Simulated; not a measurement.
KF (Carobbiite) under changes of volume

One of the cells (19.074 Å³/atom); the others are scaled copies at fixed shape and fractional positions:

```
K F
1.0
     0.00000    2.67185    2.67185
     2.67185    0.00000    2.67185
     2.67185    2.67185    0.00000
K F
1 1
Cartesian
  0.0000 0.0000 0.0000
  2.6719 2.6719 2.6719
```

| Property | Result |
| --- | --- |
| Program | unnamed code |
| Functional | r2SCAN |
| Potentials or basis | all-electron LAPW, scalar-relativistic |
| Cutoff | 204 eV (chosen from the basis error) |
| Basis error allowed | 0.001 eV/atom |
| k mesh | 9 × 9 × 9 |
| Occupations | fermi-dirac, width 0.05 eV |
| Spin | no spin polarisation |

| volume (Å³/atom) | energy over the lowest point (meV/atom) | pressure (GPa) | gap on the mesh (eV) |
| --- | --- | --- | --- |
| 17.929 | 4.76 | 1.9 | 7.18 |
| 18.311 | 1.38 | 1.0 | 7.06 |
| 18.692 | 0.00 | 0.2 | 6.94 |
| 19.074 | 0.37 | -0.5 | 6.83 |
| 19.455 | 2.32 | -1.1 | 6.73 |
| 19.837 | ? | ? | ? |
| 20.218 | 10.22 | -2.2 | 6.53 |

Q: What does the run at 19.837 Å³/atom give?

A: Energy over the lowest point 5.65 meV/atom; pressure -1.7 GPa; gap on the mesh 6.63 eV.

Worked out: A Birch-Murnaghan fit of order 3 (a polynomial in V^(-2/3)) to the other rows has its minimum at 18.80 Å³/atom with B0 = V·E''(V) = 35 GPa and B' = 4.9. It gives 5.66 meV/atom at 19.837 Å³/atom, against the run's 5.65, and -dE/dV = -1.7 GPa, against -1.7. A straight line through the other rows of the gap, of slope -5.4 eV per unit of ln V (its deformation potential), gives 6.63 eV, against the run's 6.63.

Energies are extrapolated to zero smearing.

Caveats: an odd mesh through Γ misses points on the zone boundary, where band edges often lie.

The runs don't all hold the same shells in valence.

Timing: 7 timed runs behind this (r2SCAN single point; inputs of 2 atoms) took 4.8 to 10 s of wall time each (median 6 s), on one thread of AMD EPYC 7R43 (Zen 3). Launch command: `dft run input.yaml --threads 1 --pin off --max-ram 3072MiB --backend cpu --events-out ev --progress --plain --runs-dir out`. The hosts were shared, so the times are rough. The program was a development build.
